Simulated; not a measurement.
# Harmonic thermodynamics of TaCo$_{3}$

Level of theory: DFT PBE, scalar-relativistic, plane waves, PAW. Cutoff 420 eV, 12×12×12 k-points (Γ-centred), Fermi-Dirac smearing of 0.15 eV. No spin polarisation. Phonons by linear response, acoustic sum rule imposed.

Relaxed structure:
```cif
data_structure
_symmetry_space_group_name_H-M 'Pm-3m'
_symmetry_Int_Tables_number 221
_cell_length_a 3.6394
_cell_length_b 3.6394
_cell_length_c 3.6394
_cell_angle_alpha 90.000
_cell_angle_beta 90.000
_cell_angle_gamma 90.000
_cell_volume 48.20
loop_
_atom_site_label
_atom_site_type_symbol
_atom_site_symmetry_multiplicity
_atom_site_Wyckoff_symbol
_atom_site_fract_x
_atom_site_fract_y
_atom_site_fract_z
_atom_site_occupancy
Ta1 Ta 1 a 0.00000 0.00000 0.00000 1
Co1 Co 3 c 0.00000 0.50000 0.50000 1
```

It was relaxed at this level from a cell as deposited in COD. In a metal, frequencies and elastic constants depend on the k mesh and the smearing, soft modes and shear constants most. Some empty bands missed the eigensolver's threshold. Spin–orbit coupling is left out, which matters for heavy elements. The q mesh is coarse, so values between its points are rough.

Force constants from linear response on a 2×2×2 q mesh, interpolated to a fine mesh.

(1) Give the zero-point energy per atom.

(2) How large are the vibrational entropy and heat capacity at 300 K?

(3) Tabulate them against temperature.

Answers

(1) 36.0 meV.

(2) S = 3.48 k_B and C_V = 2.78 k_B per atom, 93 % of the Dulong–Petit value.

(3)
```csv
T (K),F_vib (meV/atom),S (k_B/atom),C_V (k_B/atom)
100,33.6,0.91,1.65
200,19.0,2.40,2.54
300,-6.5,3.48,2.78
400,-40.2,4.29,2.87
500,-80.1,4.94,2.92
600,-125.0,5.47,2.94
700,-174.2,5.93,2.96
800,-227.0,6.33,2.97
900,-283.1,6.68,2.97
1000,-342.0,6.99,2.98
```

Timing: the PBE phonon run behind this took 29 min (wall time) on one thread of Arm Neoverse V2, with a peak memory of 1.7 GiB. Command: `dft run input.yaml --threads 1 --pin off --max-ram 2560MiB --backend cpu --events-out ev --progress --plain --runs-dir out`. The host was shared, so the time is rough. The program was a development build.
